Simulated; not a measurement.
Sensitivity of the gradients in CaF2 with Cs replacing Ca to the input

Cell: a supercell of CaF2 (fluorite type, Fm-3m) built from a refined structure from the COD, with the ions relaxed around the defect (PBE).

```
Cs Ca F
1.0
     0.00000    5.46200    5.46200
     5.46200    0.00000    5.46200
     5.46200    5.46200    0.00000
Cs Ca F
1 7 16
Direct
  0.00000 0.00000 0.00078
  0.00000 0.00000 0.50068
  0.00002 0.50004 0.00058
  0.99998 0.49996 0.50064
  0.50004 0.00002 0.00058
  0.49996 0.99998 0.50064
  0.50000 0.50000 0.00055
  0.50000 0.50000 0.50058
  0.13775 0.13775 0.13837
  0.13766 0.13766 0.58766
  0.13798 0.58611 0.13858
  0.13164 0.62302 0.62332
  0.58611 0.13798 0.13858
  0.62302 0.13164 0.62332
  0.62279 0.62279 0.13265
  0.62277 0.62277 0.62305
  0.37721 0.37721 0.37823
  0.37723 0.37723 0.86858
  0.37698 0.86836 0.37798
  0.41389 0.86202 0.86267
  0.86836 0.37698 0.37798
  0.86202 0.41389 0.86267
  0.86225 0.86225 0.41387
  0.86234 0.86234 0.86298
```

Sites (sets of like atoms) are named by element and the number of their first atom in this list.

Reference run. Method: Kohn–Sham DFT, PBE, plane waves and PAW, scalar-relativistic, collinear spin, 420 eV cutoff, Γ-centred 3×3×3 k-points, Fermi–Dirac smearing 0.01 eV. Start moments as typed (μB): 1 on each Cs, none on the rest.

Task: The input is changed as follows: `kpoints.mp_grid.grid`: [3, 3, 3] → [4, 4, 4]. What happens to V_zz (10²¹ V/m²) and η?

Result: 

```
site  atom  V_zz reference  η reference  V_zz changed  η changed
  Cs     1            1.50         0.94          1.49       0.94
 Ca2     2           -1.58         0.12         -1.59       0.13
 Ca3     3           -1.61         0.17         -1.61       0.18
 Ca7     7           -1.63         0.22         -1.63       0.23
 Ca8     8           0.038         0.95         0.038       0.95
  F9     9            1.64         0.00          1.63       0.00
 F10    10            1.63         0.00          1.62       0.00
 F11    11            1.42         0.00          1.41       0.00
 F12    12          -0.023         0.29         0.044       0.39
 F15    15          -0.044         0.43         0.025       0.13
 F16    16          -0.045         0.35         0.022       0.20
```

The largest change of V_zz along a kept axis is on Cs, from 1.50 to 1.49. On F16, F15, F12 the largest principal value lies along another axis in the second run, so the two V_zz can't be compared directly. That the mesh alone moves the values this far shows that they aren't yet converged in k-points.

On the reference run: The defect repeats with the cell of 24 atoms, so it feels its images: sites between two images don't show the values beside a lone defect, and zeros or small values of η there can come from the images' arrangement. The centre was started off its lattice site, so that it could distort. The defect cell has no gap above 0.1 eV on its mesh, so the values can hang on the smearing and the k-mesh. Without spin–orbit coupling (the program notes it for Cs) the gradients can shift by some per cent, and by up to a factor of two, as the program warns. The cell keeps the host's lattice, where the PBE pressure is 8 GPa. The run lost most of its start moments on Cs; a state with other moments may lie lower.

Time and hardware: of two timed runs behind this (inputs of 24 atoms), the shorter needed 1.7 min of wall time and the longer 2.1 min, on one thread of AMD EPYC 9R45 (Zen 5). Launch command: `dft run input.yaml --threads 1 --pin off --max-ram 3072MiB --backend cpu --events-out ev --progress --plain --runs-dir out`. The machines were shared, and the program was a development build.
